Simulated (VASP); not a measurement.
# MgSe: how does this run end? (RPA pressure from two volumes)

MgSe, Fm-3m (no. 225), 2 atoms in the cell. PBE, RPA total energies; PAW potentials Se_GW, Mg_GW (PBE set).

INCAR.step1:
```
ISMEAR   = 0              # smearing method
SIGMA    = 0.05           # smearing width, eV
EDIFF    = 1E-8           # SCF threshold, eV
PREC     = Accurate       # precision mode
LASPH    = T              # aspherical terms in the spheres
LREAL    = F              # projectors in reciprocal space
LCHARG   = F              # write CHGCAR
ENCUT    = 250            # plane-wave cutoff, eV
GGA      = PE             # functional
LWAVE    = T              # write WAVECAR
ALGO     = Normal         # electronic algorithm
KPAR     = 4             
```

INCAR.step2, as INCAR.step1 but for:
```
- LWAVE = T
- ALGO = Normal
+ ALGO = Eigenval
+ NELM = 1
+ LWAVE = F
+ PRECFOCK = Normal
+ LHFCALC = T
+ AEXX = 1.0
+ ALDAC = 0.0
+ AGGAC = 0.0
+ HFRCUT = -1
```

INCAR.step3:
```
ISMEAR   = 0              # smearing method
SIGMA    = 0.05           # smearing width, eV
EDIFF    = 1E-8           # SCF threshold, eV
PREC     = Accurate       # precision mode
LASPH    = T              # aspherical terms in the spheres
LREAL    = F              # projectors in reciprocal space
LCHARG   = F              # write CHGCAR
ENCUT    = 250            # plane-wave cutoff, eV
GGA      = PE             # functional
ALGO     = ACFDT          # electronic algorithm
NOMEGA   = 2              # frequency points
LWAVE    = F              # write WAVECAR
PRECFOCK = Normal       
ESF_SPLINES= T             
```

KPOINTS.step1:
```
Automatic mesh
0
Gamma
  6 6 6
  0 0 0
```

KPOINTS.step3:
```
Automatic mesh
0
Gamma
  4 4 4
  0 0 0
```

POSCAR.step1:
```
MgSe
1.0
    0.0000000000      2.6979678146      2.6979678146
    2.6979678146      0.0000000000      2.6979678146
    2.6979678146      2.6979678146      0.0000000000
Se Mg
1 1
Direct
    0.5000000000      0.5000000000      0.5000000000
    0.0000000000      0.0000000000      0.0000000000
```

POSCAR.step4:
```
MgSe
1.0
    0.0000000000      2.7524869036      2.7524869036
    2.7524869036      0.0000000000      2.7524869036
    2.7524869036      2.7524869036      0.0000000000
Se Mg
1 1
Direct
    0.5000000000      0.5000000000      0.5000000000
    0.0000000000      0.0000000000      0.0000000000
```

Commands (each step's output is kept before the next begins):
```
cat potpaw_PBE.64/Se_GW/POTCAR potpaw_PBE.64/Mg_GW/POTCAR > POTCAR
cp INCAR.step1 INCAR
cp KPOINTS.step1 KPOINTS
cp POSCAR.step1 POSCAR
mpirun -np 4 vasp_std > vasp.out
cp INCAR.step2 INCAR
mpirun -np 4 vasp_std > vasp.out
rm WAVECAR CHG
cp INCAR.step3 INCAR
cp KPOINTS.step3 KPOINTS
mpirun -np 4 vasp_std > vasp.out
rm WAVECAR CHG
cp INCAR.step1 INCAR
cp KPOINTS.step1 KPOINTS
cp POSCAR.step4 POSCAR
mpirun -np 4 vasp_std > vasp.out
cp INCAR.step2 INCAR
mpirun -np 4 vasp_std > vasp.out
rm WAVECAR CHG
cp INCAR.step3 INCAR
cp KPOINTS.step3 KPOINTS
mpirun -np 4 vasp_std > vasp.out
```

## Answer

The run ends normally, but its results are wrong: RPA pressure -8.23 in place of 0.98 GPa.

Cause: far too few frequency points.

Changes that mend it:
```
(steps 3 and 6)
- NOMEGA = 2
+ NOMEGA = 12
```

The working inputs serve as the yardstick here. Their own meshes and cutoffs needn't be converged.

Timing: 3 timed runs behind this (inputs of 2 atoms) needed 76 s to 81 min of wall time each, on 4 MPI ranks of AMD EPYC 7R13 (Zen 3). Among them: PBE relaxation, 81 min. The hosts were shared with other jobs.
